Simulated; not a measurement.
A relaxation computed with an electronic-structure code, from input to last step.

```yaml
crystal:
  lattice:
    - [3.044006232, 0.0, 0.0]
    - [0.0, 3.044006232, 0.0]
    - [0.0, 0.0, 3.1181749118]
  atoms:
    - { symbol: Mg, position: [0.0, 0.0, 0.0] }
    - { symbol: Rh, position: [0.5, 0.5, 0.5] }
basis:
  ecutwfc: 500
kpoints:
  mp_grid: { grid: [16, 16, 16] }
hamiltonian:
  xc: r2scan
scf:
  occupations: { method: gaussian, width: 0.1 }
output:
  forces: true
  stress: true
  eigenvalues: true
  write_density: true
  write_potential: true
  elf: true
  volumetric_format: npy
relax:
  adjacent_minimum: "off"
  f_tol: 0.008
  max_steps: 40
  cell: { stress_tol: 0.015, fix: [a, b, gamma] }
```

```bash
dft run input.yaml --threads 1 --pin off --max-ram 2560MiB --backend cpu --events-out ev --progress --plain --runs-dir out
```

Computed with an electronic-structure code, DFT r2SCAN, scalar-relativistic, plane waves, PAW.

Of 4 frames 3 are shown, positions in Å and forces in eV/Å; the SCF threshold varies from step to step. Steps run on the plane waves of an earlier cell, with a Pulay correction in the pressure. The basis is chosen afresh for the last frame, the zero of the energies, and at times for earlier ones too; energy and pressure step there, also at an unchanged geometry.

```xyz
2
Lattice="3.0440 0.0000 0.0000 0.0000 3.0440 0.0000 0.0000 0.0000 3.1182" Properties=species:S:1:pos:R:3:forces:R:3 pbc="T T T" step=1 free_energy_over_end_meV_per_atom=0.45 pressure_GPa=2.90
Mg    0.0000    0.0000    0.0000    0.0000    0.0000    0.0000
Rh    1.5220    1.5220    1.5591    0.0000    0.0000    0.0000
2
Lattice="3.0440 0.0000 0.0000 0.0000 3.0440 0.0000 0.0000 0.0000 3.1407" Properties=species:S:1:pos:R:3:forces:R:3 pbc="T T T" step=2 free_energy_over_end_meV_per_atom=0.04 pressure_GPa=1.93
Mg    0.0000    0.0000    0.0000    0.0000    0.0000    0.0000
Rh    1.5220    1.5220    1.5704    0.0000    0.0000    0.0000
2
Lattice="3.0440 0.0000 0.0000 0.0000 3.0440 0.0000 0.0000 0.0000 3.1410" Properties=species:S:1:pos:R:3:forces:R:3 pbc="T T T" step=4 free_energy_over_end_meV_per_atom=0.00 pressure_GPa=1.92
Mg    0.0000    0.0000    0.0000    0.0000    0.0000    0.0000
Rh    1.5220    1.5220    1.5705    0.0000    0.0000    0.0000
```

It took 110 s on 1 thread of Arm Neoverse V1, on a shared host, peak memory 0.56 GiB.